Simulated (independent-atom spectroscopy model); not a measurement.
**Photoelectron survey of Ag₂HgS₂**

Material: Ag₂HgS₂, density 7.847 g/cm³ (from a cell in the Crystallography Open Database). Simulated without chemical shifts from Dirac-Slater cross sections, dipole angular factors and TPP-2M paths; analyser transmission is flat. The TPP-2M gap parameter is set to 0, which shortens the paths if the solid is an insulator. Listed are full shells bound by more than 14 eV, with kinetic energy above 150 eV and area above 1 % of the strongest (a doublet is listed only if both partners pass the cuts on binding and kinetic energy, and then whole if its stronger partner passes 1 %); Auger lines and the 2s levels of N, O and F are left out, and shallow levels are bands in real solids.

Conditions: photon energy 1486.7 eV, 54.7° between source and analyser.

```tsv
binding energy (eV)	assignment	relative intensity
58.3	Ag 4p3/2	15.6
63.7	Ag 4p1/2	8.0
64.5	Hg 5p3/2	6.7
83.1	Hg 5p1/2	2.7
97.0	Ag 4s	7.2
99.9	Hg 4f7/2	58.8
104.0	Hg 4f5/2	46.1
127.0	Hg 5s	2.8
162.5	S 2p3/2	11.9
163.6	S 2p1/2	6.1
230.9	S 2s	15.0
358.8	Hg 4d5/2	58.6
368.3	Ag 3d5/2	100.0
374.0	Ag 3d3/2	68.8
378.2	Hg 4d3/2	39.5
573.0	Ag 3p3/2	66.9
576.6	Hg 4p3/2	25.1
603.8	Ag 3p1/2	32.5
680.2	Hg 4p1/2	8.1
719.0	Ag 3s	21.7
802.2	Hg 4s	6.6
```

Problem. How do the shares of the listed intensity compare with the atomic fractions?

Solution. Ag: 52.7 % of the intensity, 40.0 % of the atoms; Hg: 41.9 % of the intensity, 20.0 % of the atoms; S: 5.4 % of the intensity, 40.0 % of the atoms. Subshell cross sections and mean free paths differ from peak to peak.
